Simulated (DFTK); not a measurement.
**AlIr in DFTK: the effect of pseudo set**

AlIr:

```
Ir Al
1.0
     2.99455    0.00000    0.00000
     0.00000    2.99455    0.00000
     0.00000    0.00000    2.99455
Ir Al
1 1
Direct
  0.50000 0.50000 0.50000
  0.00000 0.00000 0.00000
```

The cell comes from a database or a generator and needn't be the stable form of this composition.

Alike in all runs:

```yaml
Program: DFTK 0.8.2
Task: single point
Functional: PBE
k_mesh: 9 × 9 × 9
Occupations: fermi-dirac, width 0.05 eV
Spin: no spin polarisation
```

Q: One run gave: pressure 7.4 GPa. Which pseudo set did it use?
A. dojo.nc.sr.pbe.v0_5.stringent.upf (PBE)
B. cp2k.nc.sr.pbe.v0_1.largecore.gth (PBE, GTH, large core)
C. dojo.nc.sr.pbe.v0_5.standard.upf (PBE)
D. SG15 1.2 (PBE)
E. in-house norm-conserving set (PBE, scalar relativistic)

A: B.

| pseudo set | cutoff | pressure (GPa) |
| --- | --- | --- |
| dojo.nc.sr.pbe.v0_4_1.standard.upf (PBE) | 925 eV | 4.5 |
| dojo.nc.sr.pbe.v0_5.standard.upf (PBE) | 925 eV | 4.5 |
| dojo.nc.sr.pbe.v0_5.stringent.upf (PBE) | 925 eV | 4.5 |
| SG15 1.2 (PBE) | 1225 eV | 4.8 |
| SPMS 1.0 (PBE) | 1225 eV | 4.3 |
| in-house norm-conserving set (PBE, scalar relativistic) | 925 eV | 5.0 |
| cp2k.nc.sr.pbe.v0_1.largecore.gth (PBE, GTH, large core) | 1034 eV | 7.4 |

Caveats: GTH potentials come without recommended cutoffs, and this one wasn't checked for convergence (some runs); this set keeps more shells in the core, which shifts pressures and gaps (some runs).

The runs don't all hold the same shells in valence.

Timing: 7 timed runs behind this (PBE single point; inputs of 2 atoms) needed 38 to 86 s of wall time each (median 51 s), on one thread of Intel Xeon 6975P-C (Granite Rapids). Launch command: `julia --threads=1 run.jl`. The hosts were shared, so the times are rough.
